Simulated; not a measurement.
Runs of the program on MgS. It takes space group F-43m (No. 216, cubic). The conventional cell has a = 5.666 Å, b = 5.666 Å, c = 5.666 Å, α = 90.00°, β = 90.00°, γ = 90.00°. Around S (site symmetry -43m) lie 4 Mg at 2.45 Å. Mg (site symmetry -43m) is surrounded by 4 S at 2.45 Å. The cell comes from a database or a generator and needn't be the stable form of this composition.

| task | level | cell | gap on the mesh (eV) | pressure (GPa) | V0 of scaled cells (Å³/atom) | relaxed volume (Å³/atom) | B0 (GPa) |
| --- | --- | --- | --- | --- | --- | --- | --- |
| relaxation of cell and atoms | RPBE+D4 | relaxed | 3.76 | 0.0 | - | 22.29 | - |
| relaxation of cell and atoms | revPBE | relaxed | 3.42 | 0.0 | - | (c) | - |
| relaxation of cell and atoms | RPBE | relaxed | 3.44 | 0.0 | - | 23.82 | - |
| relaxation of cell and atoms | RPBE+D3(BJ) | relaxed | (a) | 0.0 | - | (b) | - |
| relaxation of cell and atoms | BLYP | relaxed | 3.36 | 0.0 | - | 23.71 | - |
| equation of state | LDA | as given | - | - | 21.89 | - | 62 |
| equation of state | r2SCAN | as given | - | - | 22.68 | - | 60 |

Alike in all rows: potentials or basis all-electron LAPW, scalar-relativistic; no spin polarisation; k mesh 8 × 8 × 8; smearing fermi-dirac 0.05 eV; basis error allowed 0.001 eV/atom.

Estimate the missing entries.

(a) 3.95; (b) 20.63; (c) 23.65.

A k mesh can miss the band edges.

Run times: 7 timed runs behind this (inputs of 2 atoms) needed 4 s to 2.2 min of wall time each (median 4.7 s), on one thread of AMD EPYC 9R45 (Zen 5) or Intel Xeon at 2.5 GHz (Skylake/Cascade Lake). Among them: BLYP cell relaxation, 4 s; r2SCAN equation of state, 2.2 min. The times give a sense of scale, and aren't a controlled comparison. The hosts were shared, and the program was a development build.
